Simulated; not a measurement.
InSe:

```
In Se
1.0
     2.00000    1.15470    8.44000
    -2.00000    1.15470    8.44000
     0.00000   -2.30940    8.44000
In Se
2 2
Direct
  0.88860 0.88860 0.88860
  0.00000 0.00000 0.00000
  0.17190 0.17190 0.17190
  0.38350 0.38350 0.38350
```

Base run:

| Quantity | Value |
| --- | --- |
| Program | unnamed code |
| Functional | LDA |
| Potentials or basis | all-electron LAPW, scalar-relativistic |
| Cutoff | 251 eV (chosen from the basis error) |
| Basis error allowed | 0.002 eV/atom |
| k mesh | 8 × 8 × 8 |
| Occupations | fermi-dirac, width 0.05 eV |
| Spin | no spin polarisation |

Its results: band gap on the k mesh 0.22 eV, direct; pressure -1.5 GPa; largest force 0.237 eV/Å.

**Question.** The run is repeated on the same cell with these changes: functional from LDA to r2SCAN. What comes out?

**Answer.** Band gap on the k mesh 0.88 eV, direct; pressure 1.1 GPa; largest force 0.237 eV/Å.

r2SCAN gives the wider gap, since meta-GGAs in the generalised Kohn-Sham scheme recover part of the derivative discontinuity.

Caveats: spin-orbit coupling is left out, which moves the levels of the heavy elements.

A k mesh can miss the band edges.

Wall times with 4 atoms in the input: LDA band structure, 82 s; r2SCAN band structure, 1.7 min. They ran on 2 threads of AMD EPYC 7R43 (Zen 3). Launch command: `dft run input.yaml --threads 2 --pin off --max-ram 6144MiB --backend cpu --events-out ev --progress --plain --runs-dir out`. This isn't a like-for-like benchmark. The hosts were shared, and the program was a development build.
